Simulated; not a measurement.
Si: the effect of functional

Crystal: Si.

```
Si
1.0
    -3.28050    3.28050    1.89640
     3.28050   -3.28050    1.89640
     3.28050    3.28050   -1.89640
Si
4
Direct
  0.82120 0.17880 0.00000
  0.17880 0.82120 0.00000
  0.82120 0.82120 0.64240
  0.17880 0.17880 0.35760
```

This isn't the form of Si at room conditions, which is diamond.

The cell isn't the ideal one: volume scaled by 0.96.

Alike in all runs:

```yaml
Program: an electronic-structure code
Task: single point
Potentials_or_basis: all-electron LAPW, scalar-relativistic
Cutoff: 208 eV (chosen from the basis error)
Basis_error_allowed: 0.002 eV/atom
k_mesh: 8 × 8 × 8
Occupations: fermi-dirac, width 0.05 eV
Spin: no spin polarisation
```

Problem. One run gave: gap on the mesh 0.09 eV; pressure 3.4 GPa; largest force 0.05 eV/Å. Which functional did it use?
A. r2SCAN
B. LDA
C. PBEsol

Solution. C.

```tsv
functional	gap on the mesh (eV)	pressure (GPa)	largest force (eV/Å)
LDA	0.11	1.7	0.03
PBEsol	0.09	3.4	0.05
r2SCAN	0.31	4.1	0.06
```

A k mesh can miss the band edges.

Time and hardware: 3 timed runs behind this (inputs of 4 atoms) took 8.8 to 11 s of wall time each, on 2 threads of Arm Neoverse V1 or Arm Neoverse V2. The hosts were shared with other jobs. The program was a development build.
